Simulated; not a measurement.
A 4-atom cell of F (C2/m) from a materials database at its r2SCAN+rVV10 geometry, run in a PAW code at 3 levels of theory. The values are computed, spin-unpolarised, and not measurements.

The LDA input:
```yaml
crystal:
  lattice:
    - [2.5993453343, -1.4920843443, -0.0047001905]
    - [2.5993453343, 1.4920843443, -0.0047001905]
    - [-2.0734874216, 0.0, 6.7858936332]
  atoms:
    - { symbol: F, position: [0.5055235754, 0.5055235754, 0.4026590873] }
    - { symbol: F, position: [0.0849737859, 0.0849737859, 0.0970422311] }
    - { symbol: F, position: [0.4944764246, 0.4944764246, 0.5973409127] }
    - { symbol: F, position: [0.9150262141, 0.9150262141, 0.9029577689] }
kpoints:
  mp_grid: { grid: [10, 10, 4] }
  band_path:
    path:
      - [0.0, 0.0, 0.0]
      - [-0.3401663309, 0.3401663309, 0.0]
      - [-0.6598336691, -0.3401663309, 0.0]
      - [-0.5, -0.5, 0.0]
      - [-0.5, -0.5, 0.5]
      - [-0.6792524784, -0.3207475216, 0.5]
      - [-0.3207475216, 0.3207475216, 0.5]
      - [0.0, 0.0, 0.5]
      - [-0.5, 0.0, 0.5]
    npoints: 1
hamiltonian:
  xc: lda
scf:
  occupations: { method: fixed }
  n_extra_bands: 5
output:
  forces: true
  stress: true
  eigenvalues: true
```

Main results, then, where recorded, the levels near the gap in eV from the Fermi energy (columns number the bands from 0), one row a point of the path (Γ, C, C₂, Y₂, M₂, D, D₂, A, L₂):
```
Crystal: 4 atoms, lattice volume = 52.608 Å³
Symmetry: 4 space group operations
Space group: C2/m (ITA 12)
```
```
Basis set: ecut = 420 eV, 997 PW (Γ)
k-points: 117 of 400
SCF 1 converged in 6 iterations: F = -3163.179647 eV  dr2 = 3.39e-8
Free energy (F): -3163.179647 eV
Fermi energy:    -2.364287 eV
--- Forces (eV/Å), atoms counted from 1 ---
  atom   1  F     -0.10214      0.00000      0.24150
  atom   2  F     -0.08094      0.00000    -0.21867
  atom   3  F       0.10214      0.00000    -0.24150
  atom   4  F       0.08094      0.00000      0.21867
--- Stress (GPa, compression-positive) ---
       -1.334894       0.000000      -0.169970
        0.000000      -0.851616       0.000000
       -0.169954       0.000000      -4.108879
  P = ⅓ Tr σ = -2.0985 GPa (-20.985 kbar)
```
```tsv
band_9	band_10	band_11	band_12	band_13	band_14	band_15	band_16
-3.334	-0.441	-0.256	-0.196	-0.057	2.422	3.722	9.281
-4.206	-0.822	-0.652	-0.457	-0.436	3.128	3.290	14.776
-4.206	-0.822	-0.652	-0.457	-0.436	3.128	3.290	14.776
-3.568	-0.836	-0.560	-0.420	0.000	3.082	3.221	14.088
-3.689	-0.861	-0.757	-0.230	-0.175	3.180	3.236	14.082
-4.135	-0.911	-0.701	-0.577	-0.310	3.188	3.271	14.860
-4.135	-0.911	-0.701	-0.577	-0.310	3.188	3.271	14.860
-3.357	-0.406	-0.332	-0.150	-0.101	3.034	3.101	10.099
-3.535	-1.081	-0.652	-0.516	-0.183	2.947	3.455	14.431
```

The LDA gap is indirect, 2.42 eV (Y₂ to Γ), below the direct gap of 2.48 eV at Γ.

Problem. In the first input these blocks are replaced (the band path and keys that only write files left aside):
```yaml
hamiltonian:
  xc: r2scan
```
What comes out?

Solution.
```
Basis set: ecut = 500 eV, 1357 PW (Γ)
k-points: 117 of 400
SCF 1 converged in 6 iterations: F = -3227.596939 eV  dr2 = 7.62e-9
Free energy (F): -3227.596939 eV
Fermi energy:    -2.804306 eV
--- Forces (eV/Å), atoms counted from 1 ---
  atom   1  F     -0.01145      0.00000      0.03107
  atom   2  F     -0.01252      0.00000    -0.03005
  atom   3  F       0.01145      0.00000    -0.03107
  atom   4  F       0.01252      0.00000      0.03005
--- Stress (GPa, compression-positive) ---
        0.798751       0.000000       0.000030
        0.000000       0.824165       0.000000
        0.000022       0.000000       0.528586
  P = ⅓ Tr σ = 0.7172 GPa (7.172 kbar)
```
```tsv
band_9	band_10	band_11	band_12	band_13	band_14	band_15	band_16
-3.383	-0.414	-0.240	-0.188	-0.057	3.532	4.901	10.774
-4.193	-0.777	-0.611	-0.433	-0.411	4.271	4.434	16.361
-4.193	-0.777	-0.611	-0.433	-0.411	4.271	4.434	16.361
-3.602	-0.780	-0.525	-0.402	0.000	4.225	4.367	15.668
-3.724	-0.785	-0.703	-0.214	-0.174	4.319	4.356	15.676
-4.125	-0.860	-0.659	-0.539	-0.294	4.338	4.400	16.459
-4.125	-0.860	-0.659	-0.539	-0.294	4.338	4.400	16.459
-3.401	-0.370	-0.319	-0.138	-0.105	4.182	4.231	11.648
-3.565	-1.018	-0.626	-0.484	-0.175	4.084	4.615	16.027
```
The r2SCAN gap is indirect, 3.53 eV (Y₂ to Γ), below the direct gap of 3.59 eV at Γ. With the atoms held, the mean pressure is +0.72 GPa (compression positive).

DDH-PBE0. Against the first input these blocks differ (the band path and keys that only write files left aside):
```yaml
crystal:
  host: atoms
kpoints:
  mp_grid: { grid: [6, 6, 4] }
hamiltonian:
  xc:
    exchange: pbe
    correlation: pbe
    exx: { coeff: inverse_dielectric }
```

```
ε∞ on k-mesh 4×4×2 of a primitive cell: xx 1.7450, yy 1.6469, zz 2.5382; 3/Tr ε∞, of that cell with its empty space = 0.5059006301873251
Basis set: ecut = 420 eV, 997 PW (Γ)
k-points: 47 of 144
SCF 1 stopped early in 2 iterations: F = -3222.305874 eV  dr2 = 3.21e-4
SCF 2 stopped early in 7 iterations: F = -3220.521573 eV  dr2 = 3.57e-5
hybrid outer 1: dexx = +1.103e-1 eV, tail = 1.08e-3 eV
SCF 3 converged in 7 iterations: F = -3220.525968 eV  dr2 = 1.53e-9
hybrid outer 2: dexx = +5.671e-5 eV, tail = 3.07e-6 eV, Δε = 1.28e-2 eV, ΔF = 5.54e-2 eV/Å
SCF 4 converged in 4 iterations: F = -3220.525982 eV  dr2 = 7.62e-10
hybrid outer 3: dexx = +1.621e-7 eV, tail = 1.04e-8 eV, Δε = 7.29e-4 eV, ΔF = 7.65e-4 eV/Å
Free energy (F): -3220.525982 eV
Fermi energy:    -7.080819 eV
--- Forces (eV/Å), atoms counted from 1 ---
  atom   1  F     -0.77136      0.00000      2.26193
  atom   2  F     -0.83647      0.00000    -2.27648
  atom   3  F       0.77136      0.00000    -2.26193
  atom   4  F       0.83647      0.00000      2.27648
--- Stress (GPa, compression-positive) ---
        0.213925       0.000000       0.002098
        0.000000       2.254304       0.000000
        0.002083       0.000000     -15.149433
  P = ⅓ Tr σ = -4.2271 GPa (-42.271 kbar)
```
```tsv
band_9	band_10	band_11	band_12	band_13	band_14	band_15	band_16
-3.606	-0.427	-0.234	-0.202	-0.059	10.799	12.738	16.625
-4.352	-0.805	-0.612	-0.450	-0.414	11.857	12.059	22.206
-4.352	-0.805	-0.612	-0.450	-0.414	11.857	12.059	22.206
-3.840	-0.768	-0.518	-0.429	0.000	11.775	11.983	21.479
-3.982	-0.763	-0.715	-0.217	-0.197	11.906	11.906	21.549
-4.258	-0.894	-0.674	-0.538	-0.305	11.959	11.986	22.338
-4.258	-0.894	-0.674	-0.538	-0.305	11.959	11.986	22.338
-3.616	-0.356	-0.342	-0.136	-0.123	11.677	11.699	17.713
-3.796	-1.038	-0.659	-0.483	-0.183	11.605	12.322	21.990
```

The DDH-PBE0 gap is indirect, 10.80 eV (Y₂ to Γ), below the direct gap of 10.86 eV at Γ. With the atoms held, the mean pressure is -4.2 GPa (compression positive). (The program warns that its thresholds are loose for a hybrid's stress.)

Small level splittings and stresses of the hybrids carry the error of their coarser meshes.

Totals of different functionals can't be compared.

The meshes of the hybrids are coarse, so their gaps aren't converged to the digits shown.

Time and hardware: 7 timed runs behind this (inputs of 4 atoms) needed 3.2 s to 2.1 min of wall time each (median 57 s), on 2 threads of Arm Neoverse V1. Among them: LDA single point, 3.2 s; PBE band structure, 4.1 s; r2SCAN single point, 7.7 s; r2SCAN+rVV10 relaxation, 2.1 min. Launch command: `dft run input.yaml --threads 2 --pin off --max-ram 2211MiB --backend cpu --events-out ev --progress --plain --runs-dir out`. The times give a sense of scale, and aren't a controlled comparison. The machines were shared, and the program was a development build.
